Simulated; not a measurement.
# CuO (Tenorite) (C2/c): a series of runs

The runs below take CuO (Tenorite) through single point, with PBEsol.

Everything below comes from runs of the program. Logs are shortened: lines on timing, memory, paths and dates and some standing lists are left out, and cuts for length are marked.

## 1. The structure

Symmetry: C2/c, No. 15, monoclinic system. The conventional cell has a = 4.684 Å, b = 3.423 Å, c = 5.129 Å, α = 90.00°, β = 99.54°, γ = 90.00°. Around Cu (site symmetry -1) lie 4 O at 1.95 to 1.96 Å. O (site symmetry 2) is surrounded by 4 Cu at 1.95 to 1.96 Å.

## 2. Single point, PBEsol, 9.53 Å³/atom (volume scaled by 0.94)

Contents of input.yaml:

```yaml
crystal:
  lattice:
    - [2.2940437287, -1.6763657078, 0.0]
    - [2.2940437287, 1.6763657078, 0.0]
    - [-0.8326750593, 0.0, 4.9546185987]
  atoms:
    - { symbol: Cu, position: [0.5, 0.0, 0.5] }
    - { symbol: Cu, position: [0.0, 0.5, 0.0] }
    - { symbol: O, position: [0.4184, 0.5816, 0.75] }
    - { symbol: O, position: [0.5816, 0.4184, 0.25] }
kpoints:
  mp_grid: { grid: [10, 10, 5] }
scf:
  occupations: { method: fermi_dirac, width: 0.05 }
hamiltonian:
  xc: pbesol
  pseudopotentials: { kind: all_electron, lapw: { basis_error: 0.001 } }
output:
  forces: true
  stress: true
  eigenvalues: true
```

Potentials or basis: all-electron LAPW, scalar-relativistic.

Launch:

```bash
$ dft run input.yaml --threads 2 --pin off --max-ram 8192MiB --backend cpu --events-out ev --progress --plain --runs-dir out
```

Log:

```text
Warning: RAYON_NUM_THREADS=2 ignored (pool sized by the plan → 2); use --threads N
LAPW: plane waves up to 10.977 Å⁻¹, error target 1.0e-3 eV per atom; small_component_spin mean_spin; O in spheres of 0.856 Å, 8 of its electrons in bands, Dirac shells []; Cu in spheres of 1.055 Å, 19 of its electrons in bands, Dirac shells [] (how accurate: hamiltonian.pseudopotentials.lapw.basis_error, Limitations)
Engine: dft, aarch64-unknown-linux-gnu
Pseudopotentials: kind: all_electron
Pseudopotential: Cu, LAPW, valence charge 19, lapw/all_electron/scalar/gaussian/Cu, Koelling and Harmon's equation, gaussian nucleus
Pseudopotential: O, LAPW, valence charge 8, lapw/all_electron/scalar/gaussian/O, Koelling and Harmon's equation, gaussian nucleus
Functional definition: PBEsol
  exchange = pbesol_x
  correlation = pbesol_c
Crystal: 4 atoms, lattice volume = 38.108 Å³
Basis set: ecut = 459.08728874843086 eV, 845 PW (Γ), exchange–correlation at level 2
Bands: 33, of which v1, the nominal top of the filled ones, is band 27 counted from 1 (26 counted from 0)
Symmetry: 4 space group operations
Space group: C2/c (ITA 15), of the structure as read, at distance tolerance 3.4e-5 Å
k-points: 141 of 500
Non-local potential: Cu, projectors of the file, none
Non-local potential: O, projectors of the file, none
Initial density: superposition of atomic densities (chi_scale 0.1, normalization cell, long waves kept (reshape's long-wave potential 0.00 eV rms))
Initial wavefunctions: plane waves of lowest kinetic energy (no species holds an atomic orbital)
Functional: x = pbesol(κ = 0.804, μ = 0.12345679012345678), c = pbesol(β = 0.046)
iter 1 solved again at ethr=2.07e-2 eV; its pass at ethr=1.00e-1 eV (dr2=1.12e1 eV) is discarded
SCF iter   1: F=—  HF=-94082.449187 eV  |F-HF|=—  |Δ(HF+E_count)|=         —  Δρ=1.66e-1  dr2=1.12e1  ethr=2.07e-2  ⟨swp⟩=2.0  Hψ=30289  notcnv=0
preconditioner: auto → Kerker (q_TF=auto, 2.891 Å⁻¹)  [metal: Δε(μ)=0.006 eV  Ē_g=12.372 eV  σ=0.050 eV  W_gap=0.03  n_scr=20 (ndim 8)  ℏωp=35.1 eV  f_vac=0.000  D(μ)=3.75/eV (n_scr^D=42)]
SCF iter   2: F=—  HF=-94082.667174 eV  |F-HF|=—  |Δ(HF+E_count)|=   2.18e-1  Δρ=8.67e-2  dr2=2.27e0  ethr=2.07e-2  ⟨swp⟩=2.9  Hψ=14278  notcnv=0
SCF iter   3: F=—  HF=-94076.707534 eV  |F-HF|=—  |Δ(HF+E_count)|=    5.96e0  Δρ=3.45e-2  dr2=5.74e-1  ethr=4.21e-3  ⟨swp⟩=3.0  Hψ=15250  notcnv=0
SCF iter   4: F=—  HF=-94076.556205 eV  |F-HF|=—  |Δ(HF+E_count)|=         —  Δρ=1.63e-2  dr2=1.33e-1  ethr=1.06e-3  ⟨swp⟩=2.0  Hψ=14241  notcnv=0
the basis was enlarged: its passes take 687.9 KiB over the memory plan, 2 of 2 planned eigensolver slots
iter 5 solved again at ethr=1.07e-5 eV; its pass at ethr=2.47e-4 eV (dr2=5.80e-3 eV) is discarded
SCF iter   5: F=—  HF=-94076.534397 eV  |F-HF|=—  |Δ(HF+E_count)|=   2.18e-2  Δρ=4.43e-3  dr2=5.79e-3  ethr=1.07e-5  ⟨swp⟩=2.0  Hψ=23741  notcnv=0
SCF iter   6: F=—  HF=-94076.532855 eV  |F-HF|=—  |Δ(HF+E_count)|=   1.54e-3  Δρ=1.48e-3  dr2=4.83e-4  ethr=1.07e-5  ⟨swp⟩=2.0  Hψ=13478  notcnv=0
SCF iter   7: F=—  HF=-94076.532808 eV  |F-HF|=—  |Δ(HF+E_count)|=   4.65e-5  Δρ=4.98e-4  dr2=1.15e-4  ethr=8.94e-7  ⟨swp⟩=2.0  Hψ=13478  notcnv=0
SCF iter   8: F=—  HF=-94076.532797 eV  |F-HF|=—  |Δ(HF+E_count)|=   1.09e-5  Δρ=1.63e-4  dr2=1.12e-5  ethr=2.13e-7  ⟨swp⟩=2.0  Hψ=13478  notcnv=0
SCF iter   9: F=—  HF=-94076.532798 eV  |F-HF|=—  |Δ(HF+E_count)|=   2.62e-7  Δρ=5.75e-5  dr2=1.38e-6  ethr=2.07e-8  ⟨swp⟩=2.0  Hψ=13480  notcnv=0
SCF iter  10: F=-94076.532797 eV  HF=-94076.532797 eV  |F-HF|=5.23e-8  |Δ(HF+E_count)|=   3.56e-7  Δρ=1.12e-5  dr2=4.60e-8  ethr=2.56e-9  ⟨swp⟩=2.0  Hψ=13479  notcnv=0
SCF 1 converged in 10 iterations: F = -94076.532797 eV  dr2 = 4.60e-8
SCF converged after 10 iterations
Free energy (F): -94076.532797 eV
Harris-Foulkes:  -94076.532797 eV  (|F-HF|=5.23e-8)
Internal energy: -94076.514420 eV  (E = F + TS)
E sigma→0 (E₀):  -94076.523608 eV
Entropy (-TS):   -0.018377 eV (-4.594 meV/atom)
Fermi energy:    13.317050 eV
--- Per-component energies (eV) ---
  E_band       = -2779.691402
  E_kinetic    = 95611.654600
  E_xc         = -4057.348289
  E_electrostatic = -185630.820730  (all electrons and nuclei)
  E_smearing   = -0.018377  (= −TS)
  E_closure    = 0.000000  (closes the sum)
  E_atoms      = -94055.158867  (free atoms, spherical and without spin; not in F)
  Σ components = -94076.532797   (vs F -94076.532797, Δ=0.00e0)
  Basis errors (estimates in eV, not in F): energy 4.2e-4 per atom: plane waves 3.9e-4 (2.3e-4 summed), levels above the bands 6.7e-111, relativity 5.4e-8, radial functions 3.2e-5, core shells 1.1e-8; eigenvalues (radial functions only) 1.1e-5; not estimated: angular momenta, meshes, grids; target (lapw.basis_error) 1.0e-3; muffin-tin radii O 0.856 Å, Cu 1.055 Å
--- Forces (eV/Å), atoms counted from 1 ---
  atom   1  Cu     0.00000000    -0.00000000     0.00000000
  atom   2  Cu     0.00000000     0.00000000     0.00000000
  atom   3  O      0.00000000    -0.15016145     0.00000000
  atom   4  O      0.00000000     0.15016145     0.00000000
  max |Σ_I F_I| component: 4.73e-30 eV/Å
--- Stress (GPa, compression-positive) ---
        9.736102       0.000000      -2.224819
        0.000000       9.410996       0.000000
       -2.224819       0.000000       9.940001
  P = ⅓ Tr σ = 9.6957 GPa (96.957 kbar)
--- Band table (eV; the first three rows and the last of 141) ---
  k-point 0: bands = ["-491.7948", "-491.7948", "-99.1720", "-99.1710", "-56.8511", "-56.8507", "-56.8190", "-56.8071", "-56.4415", "-56.4408", "-7.2251", "-5.6764", "4.3810", "7.2033", "7.6248", "9.6408", "9.8454", "9.8681", "9.9027", "10.0476", "10.3273", "10.4411", "10.6963", "10.8957", "10.9574", "11.5321", "13.5329", "14.3259", "15.1715", "19.2221", "21.7524", "26.7661", "29.1830"]
  k-point 1: bands = ["-491.7948", "-491.7948", "-99.1719", "-99.1711", "-56.8510", "-56.8507", "-56.8179", "-56.8083", "-56.4415", "-56.4409", "-7.1029", "-5.8592", "4.8021", "7.2923", "7.6604", "9.0065", "9.2775", "9.3351", "10.0475", "10.2433", "10.5496", "10.5876", "10.8068", "11.0251", "11.2189", "11.4089", "13.4864", "14.1528", "15.7060", "18.7852", "22.4926", "26.7958", "28.6011"]
  k-point 2: bands = ["-491.7948", "-491.7948", "-99.1716", "-99.1713", "-56.8508", "-56.8507", "-56.8150", "-56.8113", "-56.4413", "-56.4411", "-6.7629", "-6.2933", "5.9264", "7.4267", "7.5174", "7.7220", "8.8605", "8.9228", "10.2168", "10.3198", "10.6419", "10.7423", "10.7824", "11.0421", "11.5097", "11.6359", "13.4423", "13.7410", "16.8092", "17.8994", "24.1403", "26.0489", "27.6623"]
  k-point 140: bands = ["-491.7948", "-491.7948", "-99.1696", "-99.1694", "-56.8690", "-56.8673", "-56.8136", "-56.8111", "-56.4529", "-56.4517", "-5.5996", "-5.4865", "5.7991", "6.3531", "7.0695", "7.1888", "7.6099", "8.0171", "10.1565", "10.4912", "10.8782", "10.9043", "11.4023", "11.4233", "11.8531", "11.9680", "12.5992", "13.2858", "17.7062", "18.9613", "22.1557", "22.9644", "26.2259"]
```

It took 42 s on 2 threads of Arm Neoverse V2, shared host; peak memory 0.95 GiB.

Results:

```
Free energy            : -94076.5328 eV
Pressure               : 9.7 GPa
Largest force          : 0.150 eV/Å
Band gap on the k mesh : none (metal or under the smearing width)
```

Caveat: the run has no spin polarisation; semilocal functionals often make such compounds metallic where correlation or magnetic order opens a gap, which also shifts bond lengths.

## 3. Single point, PBEsol, 9.73 Å³/atom (volume scaled by 0.96)

Changes to input.yaml since step 2:

```diff
@@ -2,5 +2,5 @@
   lattice:
-    - [2.2940437287, -1.6763657078, 0.0]
-    - [2.2940437287, 1.6763657078, 0.0]
-    - [-0.8326750593, 0.0, 4.9546185987]
+    - [2.3101994985, -1.6881714891, 0.0]
+    - [2.3101994985, 1.6881714891, 0.0]
+    - [-0.8385391614, 0.0, 4.9895114286]
   atoms:
```

Potentials or basis: all-electron LAPW, scalar-relativistic.

Launch:

```bash
$ dft run input.yaml --threads 2 --pin off --max-ram 8192MiB --backend cpu --events-out ev --progress --plain --runs-dir out
```

Wall time 41 s (2 threads of Arm Neoverse V2, shared host); peak memory 0.95 GiB.

Results (log left out):

| Property | Result |
| --- | --- |
| Free energy | -94076.5699 eV |
| Pressure | 5.1 GPa |
| Largest force | 0.226 eV/Å |
| Band gap on the k mesh | none (metal or under the smearing width) |

Caveat: the run has no spin polarisation; semilocal functionals often make such compounds metallic where correlation or magnetic order opens a gap, which also shifts bond lengths.

## 4. Single point, PBEsol, 9.93 Å³/atom (volume scaled by 0.98)

Changes to input.yaml since step 3:

```diff
@@ -2,5 +2,5 @@
   lattice:
-    - [2.3101994985, -1.6881714891, 0.0]
-    - [2.3101994985, 1.6881714891, 0.0]
-    - [-0.8385391614, 0.0, 4.9895114286]
+    - [2.3261324123, -1.699814419, 0.0]
+    - [2.3261324123, 1.699814419, 0.0]
+    - [-0.8443223728, 0.0, 5.0239229397]
   atoms:
```

Launch:

```bash
$ dft run input.yaml --threads 2 --pin off --max-ram 8192MiB --backend cpu --events-out ev --progress --plain --runs-dir out
```

Run time: 41 s. Hardware: 2 threads of Arm Neoverse V2, shared host; peak memory 0.94 GiB.

Results (log left out):

- Free energy: -94076.5849 eV
- Pressure: 0.9 GPa
- Largest force: 0.295 eV/Å
- Band gap on the k mesh: none (metal or under the smearing width)

Caveat: the run has no spin polarisation; semilocal functionals often make such compounds metallic where correlation or magnetic order opens a gap, which also shifts bond lengths.

## 5. Single point, PBEsol, 10.13 Å³/atom

Changes to input.yaml since step 4:

```diff
@@ -2,5 +2,5 @@
   lattice:
-    - [2.3261324123, -1.699814419, 0.0]
-    - [2.3261324123, 1.699814419, 0.0]
-    - [-0.8443223728, 0.0, 5.0239229397]
+    - [2.34185, -1.7113, 0.0]
+    - [2.34185, 1.7113, 0.0]
+    - [-0.8500274268, 0.0, 5.0578693947]
   atoms:
```

Launch:

```bash
$ dft run input.yaml --threads 2 --pin off --max-ram 8192MiB --backend cpu --events-out ev --progress --plain --runs-dir out
```

Wall time 44 s (2 threads of Arm Neoverse V2, shared host); peak memory 0.95 GiB.

It converged, with:

```
Free energy            : -94076.5801 eV
Pressure               : -2.7 GPa
Largest force          : 0.358 eV/Å
Band gap on the k mesh : none (metal or under the smearing width)
```

Caveat: the run has no spin polarisation; semilocal functionals often make such compounds metallic where correlation or magnetic order opens a gap, which also shifts bond lengths.

## 6. Single point, PBEsol, 10.34 Å³/atom (volume scaled by 1.02)

Changes to input.yaml since step 5:

```diff
@@ -2,5 +2,5 @@
   lattice:
-    - [2.34185, -1.7113, 0.0]
-    - [2.34185, 1.7113, 0.0]
-    - [-0.8500274268, 0.0, 5.0578693947]
+    - [2.3573593924, -1.7226334429, 0.0]
+    - [2.3573593924, 1.7226334429, 0.0]
+    - [-0.8556569116, 0.0, 5.0913661947]
   atoms:
```

Potentials or basis: all-electron LAPW, scalar-relativistic.

Launch:

```bash
$ dft run input.yaml --threads 2 --pin off --max-ram 8192MiB --backend cpu --events-out ev --progress --plain --runs-dir out
```

Run time: 43 s. Hardware: 2 threads of Arm Neoverse V2, shared host; peak memory 0.95 GiB.

Results (log left out):

```
Free energy            : -94076.5578 eV
Pressure               : -6.0 GPa
Largest force          : 0.416 eV/Å
Band gap on the k mesh : none (metal or under the smearing width)
```

Caveat: the run has no spin polarisation; semilocal functionals often make such compounds metallic where correlation or magnetic order opens a gap, which also shifts bond lengths.

## 7. Single point, PBEsol, 10.54 Å³/atom (volume scaled by 1.04)

Changes to input.yaml since step 6:

```diff
@@ -2,5 +2,5 @@
   lattice:
-    - [2.3573593924, -1.7226334429, 0.0]
-    - [2.3573593924, 1.7226334429, 0.0]
-    - [-0.8556569116, 0.0, 5.0913661947]
+    - [2.3726673498, -1.7338196878, 0.0]
+    - [2.3726673498, 1.7338196878, 0.0]
+    - [-0.861213281, 0.0, 5.1244279405]
   atoms:
```

Launch:

```bash
$ dft run input.yaml --threads 2 --pin off --max-ram 8192MiB --backend cpu --events-out ev --progress --plain --runs-dir out
```

Run time: 48 s. Hardware: 2 threads of Arm Neoverse V2, shared host; peak memory 0.95 GiB.

It converged, with:

```
Free energy            : -94076.5198 eV
Pressure               : -8.9 GPa
Largest force          : 0.469 eV/Å
Band gap on the k mesh : none (metal or under the smearing width)
```

Caveat: the run has no spin polarisation; semilocal functionals often make such compounds metallic where correlation or magnetic order opens a gap, which also shifts bond lengths.

## 8. Single point, PBEsol, 10.74 Å³/atom (volume scaled by 1.06)

Changes to input.yaml since step 7:

```diff
@@ -2,5 +2,5 @@
   lattice:
-    - [2.3726673498, -1.7338196878, 0.0]
-    - [2.3726673498, 1.7338196878, 0.0]
-    - [-0.861213281, 0.0, 5.1244279405]
+    - [2.3877802882, -1.744863423, 0.0]
+    - [2.3877802882, 1.744863423, 0.0]
+    - [-0.8666988638, 0.0, 5.157068489]
   atoms:
```

Launch:

```bash
$ dft run input.yaml --threads 2 --pin off --max-ram 8192MiB --backend cpu --events-out ev --progress --plain --runs-dir out
```

Wall time 47 s (2 threads of Arm Neoverse V2, shared host); peak memory 0.95 GiB.

The run converged. Its results:

```
Free energy            : -94076.4678 eV
Pressure               : -11.5 GPa
Largest force          : 0.518 eV/Å
Band gap on the k mesh : none (metal or under the smearing width)
```

Caveat: the run has no spin polarisation; semilocal functionals often make such compounds metallic where correlation or magnetic order opens a gap, which also shifts bond lengths.
